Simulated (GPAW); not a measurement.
MnAu in GPAW: convergence with k mesh

Crystal: MnAu.

```
CELL_PARAMETERS angstrom
3.20776 0.00000 0.00000
0.00000 3.20776 0.00000
0.00000 0.00000 3.20776
ATOMIC_POSITIONS crystal
Au 0.00000 0.00000 0.00000
Mn 0.50000 0.50000 0.50000
```

The cell comes from a database or a generator and needn't be the stable form of this composition.

```yaml
Program: GPAW 26.7.0
Task: convergence study
Functional: r2SCAN
Potentials_or_basis: GPAW PAW data sets (gpaw-data 1.2.1)
Cutoff: 600 eV
Basis: pw
k_mesh: 2 × 2 × 2
Occupations: fermi-dirac, width 0.05 eV
Spin: collinear spin, ferromagnetic start
Starting_moments: "[0.0, 4.0] μB"
```

These are the settings of the first run; the series varies k mesh, with any setting tied to it.

Hardware: 1 thread of Arm Neoverse V1 (shared host).

Problem. The values tried are 2 × 2 × 2, 3 × 3 × 3, 4 × 4 × 4, 5 × 5 × 5, 6 × 6 × 6, 8 × 8 × 8, 9 × 9 × 9, 11 × 11 × 11, loosest first. From which on does the largest site moment stay within 0.02 μB of the tightest run that finished?

Solution. From 8 × 8 × 8 on.

| k mesh | energy less the tightest run, at zero smearing (meV/atom) | pressure (GPa) | largest site moment (μB) | SCF cycles | CPU time (s) | peak memory (GiB) |
| --- | --- | --- | --- | --- | --- | --- |
| 2 × 2 × 2 | 577.77 | 16.75 | 4.34 | 14 | 20 | 0.33 |
| 3 × 3 × 3 | 212.21 | 2.98 | 3.89 | 18 | 26 | 0.33 |
| 4 × 4 × 4 | -91.95 | 2.88 | 4.18 | 13 | 37 | 0.34 |
| 5 × 5 × 5 | 56.76 | 3.35 | 4.08 | 13 | 36 | 0.34 |
| 6 × 6 × 6 | 12.47 | 3.06 | 4.10 | 13 | 66 | 0.35 |
| 8 × 8 × 8 | 7.89 | 2.13 | 4.06 | 13 | 110 | 0.36 |
| 9 × 9 × 9 | 1.37 | 2.27 | 4.08 | 13 | 110 | 0.36 |
| 11 × 11 × 11 | 0.00 | 2.11 | 4.07 | 13 | 170 | 0.39 |

Not settled before the last step: the energy (to 1 meV/atom), the pressure (to 0.1 GPa). Meshes of other sizes hit other points, so gaps and Fermi surfaces needn't settle smoothly. The tightest run that finished is the yardstick and may itself not be fully converged.

Caveat, for the tightest run too: with these Cu and Au data sets, volumes or pressures lay over 1.5 % or 2 GPa off other programs in two to four cells of ten; the PAW data sets were made with another functional, which shifts forces and pressure a little. The run has no spin-orbit coupling, so splittings on Au are missing.
